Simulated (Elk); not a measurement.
# Al: the change of interstitial charge with volume per atom

All results are calculated (Elk 11.2.3 patched). All-electron APW+lo DFT of a crystal at fixed atoms; charges and moments inside the muffin-tin spheres and between them, moments signed along the start.

Cell of the first row (space group Im-3m, No. 229):
```
cell vectors (Å)
  -1.5587     1.5587     1.5587
   1.5587    -1.5587     1.5587
   1.5587     1.5587    -1.5587
atoms (fractions of the cell vectors)
Al  0.00000  0.00000  0.00000
```

Settings of every row: method all-electron APW+lo; functional PBE; relativity scalar; k mesh 13x13x13; filling fermi-dirac; smearing width 0.0816 eV; radius times cutoff 8; density cutoff 16 1/bohr; wave l max 10; potential l max 7; inner l max 3; radial mesh scale 2; empty states per atom 8; radial step 4; loop limit 120; point nuclei yes; added local orbitals Al d.

Atom:
| element | start moment (sign of the seed field) | sphere radius (Å) |
| --- | --- | --- |
| Al | 0 | 1.1642 |

Limits: the cell comes from a prototype or a list of computed structures and needn't be the stable phase.

| row | volume per atom (Å³) | interstitial charge (electrons) |
| --- | --- | --- |
| 1 | 15.149 | 1.711729 |
| 2 | 15.471 | ? |
| 3 | 15.793 | 1.748576 |
| 4 | 15.955 | 1.757071 |
| 5 | 16.116 | 1.765298 |
| 6 | 16.277 | 1.773261 |
| 7 | 16.438 | 1.78097 |
| 8 | 16.76 | 1.795654 |
| 9 | 17.083 | 1.809397 |

Question: what interstitial charge should row 2 give?

Worked fit of interstitial charge. Take t = volume per atom − 16, in Å³. The shown rows have t = -0.851, -0.207, -0.045, 0.116, 0.277, 0.438, 0.76, 1.083. Least squares give interstitial charge = 1.7593827 + 0.05163379 × t − 0.00507661 × t² electrons; a straight line predicts inner rows, each left out in turn, worse (root mean square 0.0015 against 6.6e-05 electrons). The rows lie off it by -0.000037, 0.000099, 0.000022, -0.000006, -0.000035, -0.000054, -0.000038, 0.000049 (root mean square 5e-05 electrons). The withheld row has t = -0.529, so the fit gives 1.7593827 + 0.05163379 × (-0.529) − 0.00507661 × (-0.529)² = 1.730648 electrons.

The calculation gave 1.730743 electrons. The fit lies 0.000095 electrons (0.097 % of the column's range) below it; its largest miss of a shown row is 0.000099 electrons.

Cost: 9 timed runs behind this took 15 to 16 s of wall time each (median 15 s), on one thread of Arm Neoverse N1. Launch command: `OMP_NUM_THREADS=1 elk`. The hosts were shared, so the times are rough.
